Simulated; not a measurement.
**Cs4TlSbCl12: field gradients at two levels of theory**

Cell: a Materials Project structure (computed, not necessarily an observed phase), atoms as given.

```cif
data_Cs4TlSbCl12
_symmetry_space_group_name_H-M 'P4/mmm'
_symmetry_Int_Tables_number 123
_cell_length_a 7.6569
_cell_length_b 7.6569
_cell_length_c 10.6296
_cell_angle_alpha 90.000
_cell_angle_beta 90.000
_cell_angle_gamma 90.000
loop_
_atom_site_label
_atom_site_type_symbol
_atom_site_symmetry_multiplicity
_atom_site_Wyckoff_symbol
_atom_site_fract_x
_atom_site_fract_y
_atom_site_fract_z
Cs Cs 4 i 0.5000 0.0000 0.7774
Tl Tl 1 a 0.0000 0.0000 0.0000
Sb Sb 1 d 0.5000 0.5000 0.5000
Cl7 Cl 2 g 0.0000 0.0000 0.7519
Cl8 Cl 2 h 0.5000 0.5000 0.2727
Cl9 Cl 4 k 0.7232 0.7232 0.5000
Cl10 Cl 4 j 0.2439 0.2439 0.0000
```

One atom of each set is listed.

First run. All values are calculated (DFT, PBE, plane waves and PAW, scalar-relativistic, 420 eV cutoff, Γ-centred 4×4×3 k-points, Fermi–Dirac smearing 0.02 eV), not measured.

| site | V_zz (10²¹ V/m²) | η |
| --- | --- | --- |
| Cs | -2.32 | 0.13 |
| Tl | -0.88 | 0.00 |
| Sb | -0.31 | 0.00 |
| Cl7 | 13.49 | 0.00 |
| Cl8 | 24.9 | 0.00 |
| Cl9 | 24.8 | 0.02 |
| Cl10 | 12.39 | 0.02 |

Second run. The same atoms and settings, except that the functional is r2SCAN and the cutoff is 500 eV.

**Question.** What does the second run give?

**Answer.** 

```
site   V_zz     η  change of V_zz
  Cs  -2.35  0.13           -0.03
  Tl  -0.89  0.00           -0.01
  Sb  -0.35  0.00           -0.04
 Cl7  12.95  0.00           -0.54
 Cl8   24.7  0.00           -0.24
 Cl9   24.5  0.02           -0.29
Cl10  12.03  0.01           -0.36
```

The largest change of V_zz is on Cl7, from 13.49 to 12.95. In per cent, |V_zz| changes by +1 on Cs, +1 on Tl, -4 to -1 on Cl (all sites that start above 0.5).

With these PAW files V_zz is typically within 2 to 3 % of all-electron values, but misses above 10 % occur on Sb.
For the first run: Spin–orbit coupling is left out, which by the program's warning shifts gradients at and beside heavy atoms such as Tl by some per cent, and by up to a factor of two. With a gap of 0.9 eV on this mesh, small gradients can still move by 0.1 × 10²¹ V/m² or more as the k-mesh gets denser.
For the second run: Spin–orbit coupling is left out, which by the program's warning shifts gradients at and beside heavy atoms such as Tl by some per cent, and by up to a factor of two.

Time and hardware: of two timed runs behind this (inputs of 18 atoms), the shorter needed 76 s of wall time and the longer 2.5 min, on one thread of Arm Neoverse V1. Launch command: `dft run input.yaml --threads 1 --pin off --max-ram 2560MiB --backend cpu --events-out ev --progress --plain --runs-dir out`. The hosts were shared, and the program was a development build.
